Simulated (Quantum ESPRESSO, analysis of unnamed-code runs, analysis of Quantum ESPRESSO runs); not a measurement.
# Local vibrational mode of Be on a Cd site in CdTe (PBE) (Quantum ESPRESSO)

How near does this set-up come to the measured local vibrational mode? Subject: Be on a Cd site in CdTe. Set-up: PBE, GBRV 1.5 PBE, 32-site cell, PBE lattice, k: 2x2x2 shifted, the defect atoms alone displaced. The model is a cell of 32 host atoms with 1 Cd taken out and 1 Be put in. The frequencies come from the force constants of the defect atoms alone, with every neighbour held at rest.

Measured beforehand: Threefold local mode of Be: 390 cm⁻¹ at 300 K, by near-resonant Raman scattering (“Vibrational and mechanical properties of the highly mismatched (Cd,Be)Te semiconductor alloy : Experiment and ab initio calculations”, 2023, arxiv:2303.01780).

Calculated with Quantum ESPRESSO 7.5; Quantum ESPRESSO plane-wave DFT, PBE, GBRV 1.5 PBE potentials; relaxation of all atoms of a defect supercell.

### Step 1. Starting point

The cell holds 32 atoms: 15 Cd, 1 Be and 16 Te. Its edges and angles: a = 11.483 Å, b = 11.483 Å, c = 11.483 Å, α = 109.5°, β = 109.5°, γ = 109.5°. It derives from CdTe (space group F-43m). Nearest the centre at fractional (0.250, 0.500, 0.250): Be7 at 0.00 Å, Te22 at 2.87 Å, Te28 at 2.87 Å, Te23 at 2.87 Å, Te19 at 2.87 Å, Cd12 at 4.69 Å, Cd1 at 4.69 Å, Cd11 at 4.69 Å.

The host's primitive cell comes from a first run (Quantum ESPRESSO plane-wave DFT, PBE, GBRV 1.5 PBE potentials; relaxation of cell and atoms of a defect-free cell): vectors of 4.688, 4.688 and 4.688 Å. That is 36.43 Å³ an atom, 7.1 % over the diffraction cell's volume. The supercell is built on it.

### Step 2. Relaxation, charge 0

Every later number rests on the structure around the defect, so the atoms are relaxed at the host's lattice first.

pw.in reads:

```
&CONTROL
  calculation = 'relax'
  prefix = 'pwscf'
  outdir = './tmp'
  pseudo_dir = './pseudo'
  tprnfor = .true.
  disk_io = 'low'
  nstep = 70
  forc_conv_thr = 0.00039
  etot_conv_thr = 0.0001
/
&SYSTEM
  ibrav = 0
  nat = 32
  ntyp = 3
  ecutwfc = 45
  ecutrho = 360
  nbnd = 144
  occupations = 'smearing'
  smearing = 'fd'
  degauss = 0.00073499
/
&ELECTRONS
  conv_thr = 3d-08
  electron_maxstep = 100
  mixing_beta = 0.5
/
&IONS
  ion_dynamics = 'bfgs'
/
ATOMIC_SPECIES
Cd   112.4140 cd_pbe_v1.uspp.F.UPF
Be     9.0122 be_pbe_v1.4.uspp.F.UPF
Te   127.6000 te_pbe_v1.uspp.F.UPF
CELL_PARAMETERS angstrom
  -6.6299189394    6.6299189394   -6.6299189394
   6.6299189394    6.6299189394    6.6299189394
   6.6299189394   -6.6299189394   -6.6299189394
ATOMIC_POSITIONS crystal
Cd     0.0000000000    0.0000000000    0.0000000000
Cd     0.0000000000    0.2500000000    0.7500000000
Cd     0.0000000000    0.5000000000    0.5000000000
Cd     0.0000000000    0.7500000000    0.2500000000
Cd     0.2500000000    0.0000000000    0.7500000000
Cd     0.2500000000    0.2500000000    0.5000000000
Be     0.2500000000    0.5000000000    0.2500000000
Cd     0.2500000000    0.7500000000    0.0000000000
Cd     0.5000000000    0.0000000000    0.5000000000
Cd     0.5000000000    0.2500000000    0.2500000000
Cd     0.5000000000    0.5000000000    0.0000000000
Cd     0.5000000000    0.7500000000    0.7500000000
Cd     0.7500000000    0.0000000000    0.2500000000
Cd     0.7500000000    0.2500000000    0.0000000000
Cd     0.7500000000    0.5000000000    0.7500000000
Cd     0.7500000000    0.7500000000    0.5000000000
Te     0.0000000000    0.0000000000    0.7500000000
Te     0.0000000000    0.2500000000    0.5000000000
Te     0.0000000000    0.5000000000    0.2500000000
Te     0.0000000000    0.7500000000    0.0000000000
Te     0.2500000000    0.0000000000    0.5000000000
Te     0.2500000000    0.2500000000    0.2500000000
Te     0.2500000000    0.5000000000    0.0000000000
Te     0.2500000000    0.7500000000    0.7500000000
Te     0.5000000000    0.0000000000    0.2500000000
Te     0.5000000000    0.2500000000    0.0000000000
Te     0.5000000000    0.5000000000    0.7500000000
Te     0.5000000000    0.7500000000    0.5000000000
Te     0.7500000000    0.0000000000    0.0000000000
Te     0.7500000000    0.2500000000    0.7500000000
Te     0.7500000000    0.5000000000    0.5000000000
Te     0.7500000000    0.7500000000    0.2500000000
K_POINTS automatic
2 2 2 1 1 1
```

Command:

```
OMP_NUM_THREADS=1 mpirun -n 4 pw.x -nk 2 -in pw.in > pw.out
```

Output:

```text
This program is part of the open-source Quantum ESPRESSO suite
     for quantum simulation of materials; please cite
         "P. Giannozzi et al., J. Phys.:Condens. Matter 21 395502 (2009);
         "P. Giannozzi et al., J. Phys.:Condens. Matter 29 465901 (2017);
         "P. Giannozzi et al., J. Chem. Phys. 152 154105 (2020);
          URL
     in publications or presentations arising from this work. More details at

     Message from routine setup:
     using ibrav=0 with symmetry is DISCOURAGED, use correct ibrav instead

     K-points division:     npool     =       2
     Subspace diagonalization in iterative solution of the eigenvalue problem:
     a serial algorithm will be used

     --------------------
     sticks:   dense  smooth     PW     G-vecs:    dense   smooth      PW
     Min        6356    3181    842               453441   160536   22057
     Max        6357    3182    843               453442   160537   22058
     Sum       12713    6363   1685               906883   321073   44115

     Using Slab Decomposition

     bravais-lattice index     =            0
     lattice parameter (alat)  =      21.7004  a.u.
     unit-cell volume          =    7866.4946 (a.u.)^3
     number of atoms/cell      =           32
     number of atomic types    =            3
     number of electrons       =       280.00
     number of Kohn-Sham states=          144
     kinetic-energy cutoff     =      45.0000  Ry
     charge density cutoff     =     360.0000  Ry
     scf convergence threshold =      3.0E-08
     mixing beta               =       0.5000
     number of iterations used =            8  plain     mixing
     energy convergence thresh.=      1.0E-04
     force convergence thresh. =      3.9E-04
     Exchange-correlation= SLA  PW   PBE  PBE
                           (   1   4   3   4   0   0   0)
     nstep                     =           70

     celldm(1)=  21.700399  celldm(2)=   0.000000  celldm(3)=   0.000000
     celldm(4)=   0.000000  celldm(5)=   0.000000  celldm(6)=   0.000000

     crystal axes: (cart. coord. in units of alat)
               a(1) = (  -0.577350   0.577350  -0.577350 )
               a(2) = (   0.577350   0.577350   0.577350 )
               a(3) = (   0.577350  -0.577350  -0.577350 )

     reciprocal axes: (cart. coord. in units 2 pi/alat)
               b(1) = (  0.000000  0.866025 -0.866025 )
               b(2) = (  0.866025  0.866025 -0.000000 )
               b(3) = (  0.866025  0.000000 -0.866025 )

     PseudoPot. # 1 for Cd read from file:
     cd_pbe_v1.uspp.F.UPF
     Pseudo is Ultrasoft + core correction, Zval = 12.0
     Generated by new atomic code, or converted to UPF format
     Using radial grid of  889 points,  6 beta functions with:
                l(1) =   0
                l(2) =   0
                l(3) =   1
                l(4) =   1
                l(5) =   2
                l(6) =   2
     Q(r) pseudized with  6 coefficients,  rinner =    1.000   1.000   1.000
                                                       1.000   1.000

     PseudoPot. # 2 for Be read from file:
     be_pbe_v1.4.uspp.F.UPF
     Pseudo is Ultrasoft, Zval =  4.0
     Generated by new atomic code, or converted to UPF format
     Using radial grid of  769 points,  6 beta functions with:
                l(1) =   0
                l(2) =   0
                l(3) =   0
                l(4) =   1
                l(5) =   1
                l(6) =   2
     Q(r) pseudized with 10 coefficients,  rinner =    1.000   1.000   1.000
                                                       1.000   1.000

     PseudoPot. # 3 for Te read from file:
     te_pbe_v1.uspp.F.UPF
     Pseudo is Ultrasoft + core correction, Zval =  6.0
     Generated by new atomic code, or converted to UPF format
     Using radial grid of  891 points,  5 beta functions with:
                l(1) =   0
                l(2) =   0
                l(3) =   1
                l(4) =   1
                l(5) =   2
     Q(r) pseudized with  6 coefficients,  rinner =    1.800   1.800   1.800
                                                       1.800   1.800

     atomic species   valence    mass     pseudopotential
     Cd               12.00   112.41400     Cd( 1.00)
     Be                4.00     9.01220     Be( 1.00)
     Te                6.00   127.60000     Te( 1.00)

     24 Sym. Ops. (no inversion) found (22 have fractional translation)

   Cartesian axes

     site n.     atom                  positions (alat units)
         1        Cd     tau(   1) = (   0.0000000   0.0000000   0.0000000  )
         2        Cd     tau(   2) = (   0.5773503  -0.2886751  -0.2886751  )
         3        Cd     tau(   3) = (   0.5773503   0.0000000   0.0000000  )
         4        Cd     tau(   4) = (   0.5773503   0.2886751   0.2886751  )
         5        Cd     tau(   5) = (   0.2886751  -0.2886751  -0.5773503  )
         6        Cd     tau(   6) = (   0.2886751   0.0000000  -0.2886751  )
         7        Be     tau(   7) = (   0.2886751   0.2886751   0.0000000  )
         8        Cd     tau(   8) = (   0.2886751   0.5773503   0.2886751  )
         9        Cd     tau(   9) = (   0.0000000   0.0000000  -0.5773503  )
        10        Cd     tau(  10) = (   0.0000000   0.2886751  -0.2886751  )
        11        Cd     tau(  11) = (   0.0000000   0.5773503   0.0000000  )
        12        Cd     tau(  12) = (   0.5773503   0.2886751  -0.2886751  )
        13        Cd     tau(  13) = (  -0.2886751   0.2886751  -0.5773503  )
        14        Cd     tau(  14) = (  -0.2886751   0.5773503  -0.2886751  )
        15        Cd     tau(  15) = (   0.2886751   0.2886751  -0.5773503  )
        16        Cd     tau(  16) = (   0.2886751   0.5773503  -0.2886751  )
        17        Te     tau(  17) = (   0.4330127  -0.4330127  -0.4330127  )
        18        Te     tau(  18) = (   0.4330127  -0.1443376  -0.1443376  )
        19        Te     tau(  19) = (   0.4330127   0.1443376   0.1443376  )
        20        Te     tau(  20) = (   0.4330127   0.4330127   0.4330127  )
        21        Te     tau(  21) = (   0.1443376  -0.1443376  -0.4330127  )
        22        Te     tau(  22) = (   0.1443376   0.1443376  -0.1443376  )
        23        Te     tau(  23) = (   0.1443376   0.4330127   0.1443376  )
        24        Te     tau(  24) = (   0.7216878   0.1443376  -0.1443376  )
        25        Te     tau(  25) = (  -0.1443376   0.1443376  -0.4330127  )
        26        Te     tau(  26) = (  -0.1443376   0.4330127  -0.1443376  )
        27        Te     tau(  27) = (   0.4330127   0.1443376  -0.4330127  )
[...]
atom    6 type  1   force =    -0.00023785    0.00012044    0.00012044
     atom    7 type  2   force =    -0.00000000   -0.00000000    0.00000000
     atom    8 type  1   force =    -0.00023785   -0.00012044   -0.00012044
     atom    9 type  1   force =    -0.00012044   -0.00012044   -0.00023785
     atom   10 type  1   force =     0.00012044   -0.00023785    0.00012044
     atom   11 type  1   force =     0.00012044   -0.00012044    0.00023785
     atom   12 type  1   force =    -0.00012044    0.00023785    0.00012044
     atom   13 type  1   force =     0.00000000    0.00000000   -0.00000000
     atom   14 type  1   force =     0.00023785    0.00012044   -0.00012044
     atom   15 type  1   force =     0.00000000    0.00000000    0.00000000
     atom   16 type  1   force =     0.00023785   -0.00012044    0.00012044
[...]
Total force =     0.003741     Total SCF correction =     0.000036
     Energy error            =      1.1E-04 Ry
     Gradient error          =      7.6E-04 Ry/Bohr

     number of scf cycles    =  20
     number of bfgs steps    =  19

     energy             old  =   -2174.1299690015 Ry
     energy             new  =   -2174.1300791849 Ry

     CASE: energy            _new < energy            _old

     new trust radius        =       0.0049631661 bohr
     new conv_thr            =       0.0000000003 Ry

ATOMIC_POSITIONS (crystal)
Cd               0.0042523042        0.0105029445        0.0042523042
Cd               0.0042523042        0.2542523042        0.7605029445
Cd               0.0062506403        0.5000000000        0.4957476958
Cd               0.0062506403        0.7457476958        0.2500000000
Cd               0.2500000000        0.0000000000        0.7500000000
Cd               0.2500000000        0.2562506403        0.4957476958
Be               0.2500000000        0.5000000000        0.2500000000
Cd               0.2500000000        0.7457476958        0.0062506403
Cd               0.4937493597       -0.0105029445        0.4937493597
Cd               0.4957476958        0.2562506403        0.2500000000
Cd               0.4957476958        0.5000000000        0.0062506403
Cd               0.4937493597        0.7437493597        0.7394970555
Cd               0.7500000000        0.0000000000        0.2500000000
Cd               0.7605029445        0.2542523042        0.0042523042
Cd               0.7500000000        0.5000000000        0.7500000000
Cd               0.7394970555        0.7437493597        0.4937493597
[...]
NEW-OLD atomic charge density approx. for the potential

     negative rho (up, down):  3.311E-01 0.000E+00

     Self-consistent Calculation

     iteration #  1     ecut=    45.00 Ry     beta= 0.50
     Davidson diagonalization with overlap
     ethr =  1.00E-06,  avg # of iterations =  2.0

     Threshold (ethr) on eigenvalues was too large:
     Diagonalizing with lowered threshold

     Davidson diagonalization with overlap
     ethr =  1.34E-08,  avg # of iterations =  6.0

     negative rho (up, down):  3.311E-01 0.000E+00

     total energy              =   -2174.13011180 Ry
     estimated scf accuracy    <       0.00000272 Ry

     iteration #  2     ecut=    45.00 Ry     beta= 0.50
     Davidson diagonalization with overlap
     ethr =  9.70E-10,  avg # of iterations =  4.0

     negative rho (up, down):  3.311E-01 0.000E+00

     total energy              =   -2174.13011310 Ry
     estimated scf accuracy    <       0.00000108 Ry

     iteration #  3     ecut=    45.00 Ry     beta= 0.50
     Davidson diagonalization with overlap
     ethr =  3.84E-10,  avg # of iterations =  3.0

     negative rho (up, down):  3.311E-01 0.000E+00

     total energy              =   -2174.13011341 Ry
     estimated scf accuracy    <       0.00000027 Ry

     iteration #  4     ecut=    45.00 Ry     beta= 0.50
     Davidson diagonalization with overlap
     ethr =  9.80E-11,  avg # of iterations =  2.5

     negative rho (up, down):  3.311E-01 0.000E+00

     total energy              =   -2174.13011346 Ry
     estimated scf accuracy    <       0.00000003 Ry

     iteration #  5     ecut=    45.00 Ry     beta= 0.50
     Davidson diagonalization with overlap
     ethr =  1.03E-11,  avg # of iterations =  4.0

     negative rho (up, down):  3.311E-01 0.000E+00

     total energy              =   -2174.13011347 Ry
     estimated scf accuracy    <          2.8E-09 Ry

     iteration #  6     ecut=    45.00 Ry     beta= 0.50
     Davidson diagonalization with overlap
     ethr =  1.00E-12,  avg # of iterations =  5.0

     negative rho (up, down):  3.311E-01 0.000E+00

     End of self-consistent calculation

          k = 0.4330 0.4330-0.4330 ( 40140 PWs)   bands (ev):

[...]
k = 0.0000 0.4330 0.0000 ( 40119 PWs)   bands (ev):

[...]
-3.5342  -3.4432  -3.4176  -3.4176  -3.3835  -3.3581  -3.2785  -3.2735
    -3.2735  -3.2240  -3.2028  -3.2028   0.1349   0.3382   0.3671   0.3671
     0.3678   0.4126   0.4653   0.5101   0.5190   0.5190   0.6476   1.2380
     1.2380   1.2806   1.3736   1.8691   1.9341   1.9341   2.0149   2.2329
     2.3570   2.3666   2.3666   2.6637   2.6815   2.6815   2.8011   2.8428
     2.8428   2.9052   2.9165   2.9247   2.9247   2.9616   2.9616   2.9669
     2.9701   3.0063   3.4021   3.4021   3.4144   3.4363   3.5345   3.5345
     3.5496   3.5910   3.8631   3.8631   5.9714   6.3778   6.5201   6.5201

     the Fermi energy is     5.0079 ev

!    total energy              =   -2174.13011348 Ry
     estimated scf accuracy    <          3.0E-10 Ry
     smearing contrib. (-TS)   =       0.00000000 Ry
     internal energy E=F+TS    =   -2174.13011348 Ry

     The total energy is F=E-TS. E is the sum of the following terms:
     one-electron contribution =    -769.77655237 Ry
     hartree contribution      =     564.26922707 Ry
     xc contribution           =    -826.13028120 Ry
     ewald contribution        =   -1142.49250698 Ry

     convergence has been achieved in   6 iterations

     negative rho (up, down):  3.311E-01 0.000E+00

     Forces acting on atoms (cartesian axes, Ry/au):

[...]
atom   25 type  3   force =    -0.00028450    0.00019794   -0.00028450
     atom   26 type  3   force =    -0.00019794   -0.00028450    0.00028450
     atom   27 type  3   force =    -0.00028450    0.00028450   -0.00019794
     atom   28 type  3   force =    -0.00038223   -0.00038223    0.00038223
     atom   29 type  3   force =     0.00028450   -0.00019794   -0.00028450
     atom   30 type  3   force =     0.00028450    0.00028450    0.00019794
     atom   31 type  3   force =     0.00028450   -0.00028450   -0.00019794
     atom   32 type  3   force =     0.00028450    0.00019794    0.00028450

     Total force =     0.002126     Total SCF correction =     0.000060
     Energy error            =      3.4E-05 Ry
     Gradient error          =      3.8E-04 Ry/Bohr

     bfgs converged in  21 scf cycles and  20 bfgs steps
     (criteria: energy <  1.0E-04 Ry, force <  3.9E-04 Ry/Bohr)

     End of BFGS Geometry Optimization

     Final energy             =   -2174.1301134784 Ry

     File ./tmp/pwscf.bfgs deleted, as requested
Begin final coordinates

ATOMIC_POSITIONS (crystal)
[...]
Te               0.4990626986        0.0039244236        0.2500000000
Te               0.5048617250        0.2509373014        0.0009373014
Te               0.4990626986        0.5000000000        0.7539244236
Te               0.4717541442        0.7217541442        0.4717541442
Te               0.7460755764       -0.0039244236       -0.0048617250
Te               0.7460755764        0.2451382750        0.7460755764
Te               0.7539244236        0.5000000000        0.4990626986
Te               0.7539244236        0.7490626986        0.2500000000
End final coordinates

=------------------------------------------------------------------------------=
   JOB DONE.
=------------------------------------------------------------------------------=
```

Run time: 72 min. Hardware: 4 MPI ranks of Arm Neoverse V1, shared host; peak memory 4.7 GiB.

Step by step:

```csv
step,energy less that of the first step (eV)
0,0.0000
1,-0.1051
2,-0.2131
3,-0.3599
4,-0.5435
5,-0.7258
6,-0.7815
7,-0.7949
8,-0.8177
9,-0.8424
10,-0.8635
11,-0.8680
12,-0.8688
13,-0.8703
14,-0.8722
15,-0.8742
16,-0.8760
17,-0.8770
18,-0.8783
19,-0.8798
20,-0.8803
```

The atoms that moved most (Å):

```csv
atom,dx,dy,dz,length
Te19,-0.187,0.187,-0.187,0.324
Te23,0.187,-0.187,-0.187,0.324
Te28,-0.187,-0.187,0.187,0.324
Te22,0.187,0.187,0.187,0.324
Cd1,0.070,0.070,0.013,0.099
Cd9,-0.070,-0.070,0.013,0.099
Cd3,-0.070,0.070,-0.013,0.099
Cd4,-0.070,0.013,-0.070,0.099
```

Final coordinates:

```xyz
32
Lattice="-6.6299 6.6299 -6.6299 6.6299 6.6299 6.6299 6.6299 -6.6299 -6.6299" Properties=species:S:1:pos:R:3 pbc="T T T"
Cd    0.0696    0.0696    0.0132
Cd    6.6996   -3.3282   -3.3846
Cd    6.5603    0.0696   -0.0132
Cd    6.5603    3.3282    3.2453
Cd    3.3150   -3.3150   -6.6299
Cd    3.3282    0.0696   -3.2453
Be    3.3150    3.3150    0.0000
Cd    3.3282    6.5603    3.2453
Cd   -0.0696   -0.0696   -6.6167
Cd    0.0696    3.3282   -3.2453
Cd    0.0696    6.5603   -0.0132
Cd    6.5603    3.3017   -3.2453
Cd   -3.3150    3.3150   -6.6299
Cd   -3.3282    6.6996   -3.3846
Cd    3.3150    3.3150   -6.6299
Cd    3.3017    6.5603   -3.2453
Te    4.9526   -5.0047   -4.9402
Te    5.0047   -1.6773   -1.6897
Te    4.7852    1.8447    1.4702
Te    5.0047    5.0047    4.9922
Te    1.6773   -1.6252   -4.9402
Te    1.8447    1.8447   -1.4702
Te    1.8447    4.7852    1.4702
Te    8.3072    1.6252   -1.6897
Te   -1.6252    1.6773   -4.9402
Te   -1.6773    5.0047   -1.6897
Te    5.0047    1.6252   -4.9922
Te    4.7852    4.7852   -1.4702
Te   -5.0047    4.9526   -4.9402
Te    1.6252    1.6252   -8.2676
Te    1.6252    5.0047   -4.9922
Te    1.6252    8.3072   -1.6897
```

Neighbours of Be7 at the end:

```csv
atom,distance (Å)
Te28,2.546
Te23,2.546
Te22,2.546
Te19,2.546
Cd2,4.590
Cd1,4.590
Cd3,4.590
Cd4,4.590
Cd6,4.590
Cd8,4.590
Cd9,4.590
Cd10,4.590
Cd11,4.590
Cd12,4.590
Cd16,4.590
Cd14,4.590
```

First to last step the energy falls by 0.880 eV; the largest move, 0.32 Å, is that of Te19 and 3 other atoms alike.

(Continued in part 2 of 2.)

[Logs are printed without paths, hosts, clocks, repeated set-up lines and the standing remarks that a program may print on its own settings, such as how far it seeks lower states.]

[Hosts, paths, dates, database ids (printed as entryN), source tags and the programs' standing remarks are cut or masked in the printed files.]

[For some hosts the program warned that the k-mesh of the response run may be too coarse for force constants and the static dielectric constant; such warnings are not shown here.]
